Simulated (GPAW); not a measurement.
TiSe2, 3 atoms in the cell. The structure is trigonal, space group P-3m1 (No. 164). The conventional cell has a = 3.536 Å, b = 3.536 Å, c = 6.004 Å, α = 90.00°, β = 90.00°, γ = 120.00°. Se (site symmetry 3m) is surrounded by 3 Ti at 2.55 Å. Ti (site symmetry -3m) has 6 Se at 2.55 Å as nearest neighbours. 

```yaml
Program: GPAW 26.7.0
Task: electron localisation function
Functional: AM05
Potentials_or_basis: PAW data sets generated in the run's folder for this functional
Cutoff: 510 eV
Basis: pw
k_mesh: 5 × 5 × 3
Occupations: fermi-dirac, width 0.01 eV
Spin: no spin polarisation
Maxiter: 150
```

Potentials or basis: PAW data sets generated in the run's folder for this functional, pw.

Launch:

```bash
$ gpaw-setup -f AM05 Se Ti
$ OMP_NUM_THREADS=1 python run.py
```

Hardware: 1 thread of Intel(R) Xeon(R) Processor @ 2.50GHz (Skylake/Cascade Lake), with other jobs on the host.

Estimate the wall time of this run.

Wall time 27 s on 1 thread of Intel(R) Xeon(R) Processor @ 2.50GHz (Skylake/Cascade Lake), on a shared host, peak memory 0.16 GiB. Counts: scf iterations 10, plane waves 1744, bands 24, k points 12.
